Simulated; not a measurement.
Input, command and steps of a relaxation.

```yaml
crystal:
  lattice:
    - [-1.7431612379, 1.7431612379, 2.1921417607]
    - [1.7431612379, -1.7431612379, 2.1921417607]
    - [1.7431612379, 1.7431612379, -2.1921417607]
  atoms:
    - { symbol: Zr, position: [0.0, 0.0, 0.0] }
    - { symbol: H, position: [0.75, 0.25, 0.5] }
    - { symbol: H, position: [0.25, 0.75, 0.5] }
basis:
  ecutwfc: 500
kpoints:
  mp_grid: { grid: [16, 16, 16] }
hamiltonian:
  xc: r2scan
scf:
  occupations: { method: gaussian, width: 0.1 }
output:
  forces: true
  stress: true
  eigenvalues: true
relax:
  adjacent_minimum: "off"
  f_tol: 0.01
  max_steps: 30
  cell: { stress_tol: 0.1, fix: [volume] }
```

```bash
dft run input.yaml --threads 1 --pin off --max-ram 2560MiB --backend cpu --events-out ev --progress --plain --runs-dir out
```

These are results of an electronic-structure code, DFT r2SCAN, scalar-relativistic, plane waves, PAW, not measurements.

The volume is held at 0.97 times that of the relaxed cell.

Of 4 frames 3 are shown, positions in Å and forces in eV/Å; the SCF threshold varies from step to step. Steps run on the plane waves of an earlier cell, with a Pulay correction in the pressure. The basis is chosen afresh for the last frame, the zero of the energies, and at times for earlier ones too; energy and pressure step there, also at an unchanged geometry.

```xyz
3
Lattice="-1.7432 1.7432 2.1921 1.7432 -1.7432 2.1921 1.7432 1.7432 -2.1921" Properties=species:S:1:pos:R:3:forces:R:3 pbc="T T T" step=1 free_energy_over_end_meV_per_atom=0.08 pressure_GPa=4.53
Zr    0.0000    0.0000    0.0000    0.0000    0.0000    0.0000
H     0.0000    1.7432    1.0961    0.0000    0.0000    0.0000
H     1.7432    0.0000    1.0961    0.0000    0.0000    0.0000
3
Lattice="-1.7488 1.7488 2.1781 1.7488 -1.7488 2.1781 1.7488 1.7488 -2.1781" Properties=species:S:1:pos:R:3:forces:R:3 pbc="T T T" step=2 free_energy_over_end_meV_per_atom=0.02 pressure_GPa=4.39
Zr    0.0000    0.0000    0.0000    0.0000    0.0000    0.0000
H     0.0000    1.7488    1.0890    0.0000    0.0000    0.0000
H     1.7488    0.0000    1.0890    0.0000    0.0000    0.0000
3
Lattice="-1.7471 1.7471 2.1824 1.7471 -1.7471 2.1824 1.7471 1.7471 -2.1824" Properties=species:S:1:pos:R:3:forces:R:3 pbc="T T T" step=4 free_energy_over_end_meV_per_atom=0.00 pressure_GPa=4.43
Zr    0.0000    0.0000    0.0000    0.0000    0.0000    0.0000
H     0.0000    1.7471    1.0912    0.0000    0.0000    0.0000
H     1.7471    0.0000    1.0912    0.0000    0.0000    0.0000
```

Time: 55 s on 1 thread of Arm Neoverse V1, with other jobs on the host, peak memory 0.49 GiB.